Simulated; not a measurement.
**BiCl3 with a Bi vacancy: gradients before and after relaxing the atoms**

Start: a supercell of BiCl3 (space group Pnma) built from a computed structure from the Materials Project (it need not be an observed phase), with all atoms left at the host's positions.

```
Bi Cl
1.0
     0.00000    8.87048    6.39857
     7.70941    0.00000    6.39857
     7.70941    8.87048    0.00000
Bi Cl
7 24
Direct
  0.84881 0.66018 0.90119
  0.15119 0.33982 0.09881
  0.65119 0.83982 0.59881
  0.83982 0.15119 0.91018
  0.33982 0.65119 0.41018
  0.66018 0.34881 0.58982
  0.16018 0.84881 0.08982
  0.62566 0.01471 0.31267
  0.12566 0.51471 0.81267
  0.06267 0.29696 0.37566
  0.56267 0.79696 0.87566
  0.48529 0.37434 0.45304
  0.98529 0.87434 0.95304
  0.20304 0.93733 0.23529
  0.70304 0.43733 0.73529
  0.41963 0.22257 0.83037
  0.91963 0.72257 0.33037
  0.08037 0.27743 0.66963
  0.58037 0.77743 0.16963
  0.27743 0.58037 0.97257
  0.77743 0.08037 0.47257
  0.22257 0.91963 0.52743
  0.72257 0.41963 0.02743
  0.01471 0.12566 0.04696
  0.51471 0.62566 0.54696
  0.29696 0.56267 0.26471
  0.79696 0.06267 0.76471
  0.87434 0.48529 0.18733
  0.37434 0.98529 0.68733
  0.43733 0.20304 0.12434
  0.93733 0.70304 0.62434
```

Atom numbers follow the list; atoms alike are taken as one site, whose name carries the number of the first.

Computed with an electronic-structure code: DFT, PBE, plane waves and PAW, scalar-relativistic, 420 eV cutoff, Γ-centred 2×2×2 k-points, Fermi–Dirac smearing 0.01 eV, cell charge -3.

The largest force at the start is 1.9 eV/Å. Relaxing the ions at fixed cell moves them by 0.546 Å at most (atom 5, Bi) and 0.204 Å rms.

```csv
site,atom,moved (Å),first shell before,first shell after,V_zz before (10²¹ V/m²),η before
Bi1,1,0.078,3 Cl at 2.51–2.60 Å; also 3 Cl at 3.05–3.13 Å,5 Cl at 2.54–2.94 Å; also 3 Cl at 3.25–3.35 Å,-22.7,0.69
Bi2,2,0.413,3 Cl at 2.51–2.60 Å; also 3 Cl at 3.05–3.13 Å,3 Cl at 2.54–2.59 Å; also 3 Cl at 2.97–3.13 Å,-16.34,0.45
Bi4,4,0.093,3 Cl at 2.51–2.60 Å; also 3 Cl at 3.05–3.13 Å,6 Cl at 2.46–3.11 Å,-30.7,0.56
Bi5,5,0.546,3 Cl at 2.51–2.60 Å; also 3 Cl at 3.05–3.13 Å,8 Cl at 2.54–3.16 Å,-25.2,0.65
Bi6,6,0.295,3 Cl at 2.51–2.60 Å; also 3 Cl at 3.05–3.13 Å,8 Cl at 2.56–3.30 Å,-18.54,0.74
Cl8,8,0.174,"2 Bi at 3.05–3.47 Å, angle 144°",1 Bi at 2.55 Å,14.62,0.07
Cl11,11,0.110,1 Bi at 2.60 Å; also 1 Bi at 3.05 Å,3 Bi at 2.94–3.30 Å,-10.14,0.94
Cl12,12,0.179,"2 Bi at 2.60–3.05 Å, angle 107°","2 Bi at 2.71–2.90 Å, angle 108°",12.15,0.64
Cl14,14,0.125,1 Bi at 2.60 Å; also 1 Bi at 3.05 Å,3 Bi at 2.68–3.13 Å,13.57,0.66
Cl15,15,0.178,1 Bi at 2.60 Å; also 1 Bi at 3.05 Å,"2 Bi at 2.75–3.02 Å, angle 112°",13.09,0.79
Cl20,20,0.053,1 Bi at 2.51 Å; also 1 Bi at 3.13 Å,"2 Bi at 2.59–2.93 Å, angle 130°",18.52,0.41
Cl22,22,0.063,1 Bi at 3.13 Å,1 Bi at 2.54 Å,10.52,0.18
```

**Question.** What are V_zz and η after the relaxation?

**Answer.** 

| site | atom | V_zz after | η after | change of V_zz |
| --- | --- | --- | --- | --- |
| Bi1 | 1 | -13.61 | 0.22 | +9.13 |
| Bi2 | 2 | -25.6 | 0.81 | – |
| Bi4 | 4 | -32.2 | 0.53 | -1.47 |
| Bi5 | 5 | 40.8 | 0.85 | – |
| Bi6 | 6 | 17.09 | 0.39 | – |
| Cl8 | 8 | 19.11 | 0.03 | +4.49 |
| Cl11 | 11 | -10.09 | 0.52 | +0.05 |
| Cl12 | 12 | 11.24 | 0.97 | -0.91 |
| Cl14 | 14 | -11.96 | 0.70 | – |
| Cl15 | 15 | -10.37 | 0.97 | – |
| Cl20 | 20 | 16.88 | 0.57 | -1.64 |
| Cl22 | 22 | 16.00 | 0.03 | +5.48 |

The largest change of V_zz along a kept axis is on Bi1, from -22.7 to -13.61. The whole tensor moves most on Bi5, by 22.84 along its most changed direction. In per cent, |V_zz| changes by -40 to +5 on Bi, -9 to +52 on Cl (all sites that start above 0.5, bar those whose gradient vanishes or changes sign or whose main axis turns by over 40°). Where |V_zz| stays above 0.1 and the axes keep their order, η moves most on Bi1, from 0.69 to 0.22. On Cl11 V_xx and V_yy change places (or their axes turn by over 50°), so the two values of η hide a larger change. On Bi5, Bi6, Bi2, Cl14, Cl15 the largest principal value lies along another axis in the second run, so the two V_zz can't be compared directly. The table leaves out 7 of the 19 sites, with |V_zz| up to 21.82; their tensors move by 6.76 at most along any direction. The statements above cover all sites. The host's own positions weren't relaxed first, so part of the change far from the defect can be the host's relaxation.

The defect repeats with the cell of 31 atoms, so it feels its images: sites between two images don't show the values beside a lone defect, and zeros or small values of η there can come from the images' arrangement. Bi and Cl carry a gradient in the pure host already, so the values there aren't the defect's effect alone. A uniform background compensates the cell's charge. Spin–orbit coupling is left out, which by the program's warning shifts gradients at and beside heavy atoms such as Bi by some per cent, and by up to a factor of two.
Before: The neighbours have not yet relaxed around the defect (largest force 1.9 eV/Å), so a real crystal will differ.

Time and hardware: of two timed runs behind this (inputs of 31 atoms), the shorter needed 1.9 min of wall time and the longer 8.2 min, on one thread of Arm Neoverse V1. Launch command: `dft run input.yaml --threads 1 --pin off --max-ram 3072MiB --backend cpu --events-out ev --progress --plain --runs-dir out`. The machines were shared with other jobs. The program was a development build.
